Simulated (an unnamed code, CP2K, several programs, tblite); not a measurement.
Energy against volume for InO2H (started from an entry of an open crystallographic database) with hydrogen sites as listed, at fixed shape and fractional coordinates, computed by several methods (PBE and r2SCAN, where shown, with plane waves in the unnamed code); the cell shown is that of r2SCAN. With free coordinates or axes held, a curve is too stiff, and on another method's shape its minimum isn't the method's own volume. It is orthorhombic, Pmn2_1 (No. 31); a = 3.294 Å, b = 4.604 Å, c = 5.294 Å in the conventional setting, 10.04 Å³ an atom. Around In lie 6 O at 2.13–2.26 Å; around H lie 2 O at 1.02–1.56 Å; around O lie 1 H at 1.02 Å and 3 In at 2.24–2.26 Å; around O lie 1 H at 1.56 Å and 3 In at 2.13 Å. No spin polarisation and no zero-point or thermal motion. Energies count from each curve's lowest point; fits are third-order Birch-Murnaghan.

```cif
data_structure
_symmetry_space_group_name_H-M 'P 1'
_symmetry_Int_Tables_number 1
_cell_length_a 3.2937
_cell_length_b 4.6039
_cell_length_c 5.2943
_cell_angle_alpha 90.000
_cell_angle_beta 90.000
_cell_angle_gamma 90.000
_cell_volume 80.28
loop_
_atom_site_label
_atom_site_type_symbol
_atom_site_fract_x
_atom_site_fract_y
_atom_site_fract_z
_atom_site_occupancy
In1 In 0.00000 0.72612 0.00092 1
In2 In 0.50000 0.27388 0.50092 1
H1 H 0.00000 0.80650 0.47827 1
H2 H 0.50000 0.19350 0.97827 1
O1 O 0.00000 0.98412 0.36323 1
O2 O 0.50000 0.01588 0.86323 1
O3 O 0.00000 0.52167 0.63957 1
O4 O 0.50000 0.47833 0.13957 1
```

PBE/SZV (CP2K), on the shape of the cell shown:
```csv
V (Å³/atom),E (meV/atom)
8.831,313.36
9.433,153.11
10.035,58.39
10.638,12.14
11.240,0.00
```
The lowest point is an end point, so the minimum isn't bracketed.

light PBE (260 eV, its own mesh), on the shape of the cell shown:
```tsv
V (Å³/atom)	E (meV/atom)
9.233	75.26
9.634	38.01
10.035	18.87
10.437	0.00
10.838	17.56
11.240	40.99
```
The points scatter about a smooth fit, as a low cutoff and a light mesh can make them, so no fit is quoted.

PBE/DZVP (CP2K), on the shape of the cell shown:
```csv
V (Å³/atom),E (meV/atom)
8.831,180.02
9.433,66.80
10.035,11.91
10.638,0.00
11.240,18.14
```
V₀ = 10.55 Å³ an atom and B₀ = 148 GPa.

Question: GFN2-xTB (tblite), on the shape of the cell shown, as a cluster of 96 atoms at the zone centre, gives

| V (Å³/atom) | E (meV/atom) |
| --- | --- |
| 8.831 | 35.61 |
| 9.433 | 2.67 |
| 10.035 | 0.00 |
| 10.638 | 20.37 |
| 11.240 | 57.48 |

This method gives a far smaller gap than DFT, or none.
What equilibrium volume and bulk modulus follow?

Answer: V₀ = 9.79 Å³ an atom and B₀ = 110 GPa.

Question: PBE, on the shape of its own relaxed cell, gives
```csv
V (Å³/atom),E (meV/atom)
9.795,19.60
10.107,4.63
10.420,0.00
10.732,4.11
11.045,15.69
```
What equilibrium volume and bulk modulus follow?

Answer: V₀ = 10.42 Å³ an atom and B₀ = 149 GPa.

The runs are scalar-relativistic, without spin-orbit coupling.

Wall-clock times, where recorded: PBE single point in the unnamed code (11 runs, 8 atoms), 0.81 to 3.5 s each on 2 threads. They ran on Intel Xeon Platinum 8375C (Ice Lake). Each time covers all that its run computed. The hosts were shared, and the unnamed code was a development build.
